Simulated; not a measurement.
**ZrSeS: the effect of functional**

The system is ZrSeS.

```
CELL_PARAMETERS angstrom
3.79937 0.00000 0.00000
-1.89969 3.29035 0.00000
0.00000 0.00000 6.31687
ATOMIC_POSITIONS crystal
Zr 0.00000 0.00000 0.01251
Se 0.66667 0.33333 0.75338
S 0.33333 0.66667 0.23411
```

The cell comes from a database or a generator and needn't be the stable form of this composition.

The cell isn't the ideal one: volume scaled by 1.04.

Alike in all runs:

- Program: an electronic-structure code
- Task: single point
- Potentials or basis: all-electron LAPW, scalar-relativistic
- Basis error allowed: 0.002 eV/atom
- k mesh: 8 × 8 × 5
- Occupations: fermi-dirac, width 0.05 eV
- Spin: no spin polarisation

Q: One run gave: gap on the mesh 0.65 eV; pressure -7.0 GPa; largest force 0.72 eV/Å. Which functional did it use?
A. r2SCAN
B. LDA
C. PBEsol

A: B.

```csv
functional,cutoff,gap on the mesh (eV),pressure (GPa),largest force (eV/Å)
LDA,205 eV (chosen from the basis error),0.65,-7.0,0.72
PBEsol,206 eV (chosen from the basis error),0.69,-5.2,0.57
r2SCAN,206 eV (chosen from the basis error),1.06,-3.1,0.45
```

Caveats: an odd mesh through Γ misses points on the zone boundary, where band edges often lie; this functional lacks dispersion, which binds the layers, so the pressure and a relaxed spacing across them are unreliable (some runs).

Wall time of the runs with 3 atoms in the input: LDA single point, 22 s; r2SCAN single point, 27 s; PBEsol single point, 31 s. They ran on 2 threads of Arm Neoverse V1. Launch command: `dft run input.yaml --threads 2 --pin off --max-ram 6144MiB --backend cpu --events-out ev --progress --plain --runs-dir out`. This isn't a like-for-like benchmark. The hosts were shared, so the times are rough. The program was a development build.
